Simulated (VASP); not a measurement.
## PtS: Born charges and dielectric tensor with PBE

The system is PtS.

```xyz
4
Lattice="3.4945 0.0000 0.0000 0.0000 3.4945 0.0000 0.0000 0.0000 6.1163" Properties=species:S:1:pos:R:3 pbc="T T T"
Pt    0.0000    1.7472    0.0000
Pt    1.7472    0.0000    3.0581
S     0.0000    0.0000    1.5291
S     0.0000    0.0000    4.5872
```

The cell comes from a database or a generator and needn't be the stable form of this composition.

```json
{
 "Program": "VASP 6.6.1",
 "Task": "Born charges and dielectric tensor",
 "Functional": "PBE",
 "Potentials or basis": "VASP PAW PBE potentials, release 64 (Pt, S)",
 "Cutoff": "520 eV",
 "k mesh": "8 × 8 × 5",
 "Occupations": "gaussian, width 0.02 eV",
 "Spin": "no spin polarisation",
 "Further INCAR settings": "ALGO = Normal; EDIFF = 1e-08; IBRION = 8"
}
```

The band gap on the k mesh is 0.40 eV, direct and the electronic dielectric tensor (diagonal) is 13.02, 13.02, 18.54. The born charges (mean of the diagonal) is Pt -0.69; S +0.69 e. The highest phonon frequency at Γ, LO-TO splitting left out is 463 cm⁻¹.

Levels at points of the mesh, in eV from the valence-band top:
| k point | band 12 | band 13 | band 14 | band 15 | band 16 | band 17 | band 18 | band 19 | band 20 |
| --- | --- | --- | --- | --- | --- | --- | --- | --- | --- |
| (0.00, 0.00, 0.00) | -2.15 | -2.11 | -1.89 | -1.80 | -1.49 | 3.39 | 3.39 | 3.62 | 5.26 |
| (0.50, 0.00, 0.00) | -2.29 | -2.08 | -0.94 | -0.43 | -0.37 | 1.39 | 2.60 | 2.75 | 5.01 |
| (0.50, 0.50, 0.00) | -2.33 | -2.33 | -1.87 | 0.00 | 0.00 | 0.40 | 1.37 | 4.20 | 5.87 |

Phonon frequencies in cm⁻¹ (negative: imaginary):
```csv
q point,frequencies
"(0.000, 0.000, 0.000)",0 0 0 105 105 164 314 314 398 401 401 463
```

Electronic dielectric tensor:
```
13.02  0.00  0.00
 0.00 13.02  0.00
 0.00  0.00 18.54
```

Born effective charge tensors (e):
atom 1, Pt
```
-1.89  0.00  0.00
 0.00  0.61  0.00
 0.00  0.00 -0.78
```
atom 2, Pt
```
 0.61  0.00  0.00
 0.00 -1.89  0.00
 0.00  0.00 -0.78
```
atom 3, S
```
0.64 0.00 0.00
0.00 0.64 0.00
0.00 0.00 0.78
```
atom 4, S
```
0.64 0.00 0.00
0.00 0.64 0.00
0.00 0.00 0.78
```

Wall time 19 min on 1 thread of Intel(R) Xeon(R) Platinum 8488C (Sapphire Rapids), with other jobs on the host, peak memory 0.54 GiB.

Caveat: the gap is small at this level, which inflates the dielectric constant; spin-orbit coupling is left out, which moves the levels of the heavy elements; an odd mesh through Γ misses points on the zone boundary, where band edges often lie.
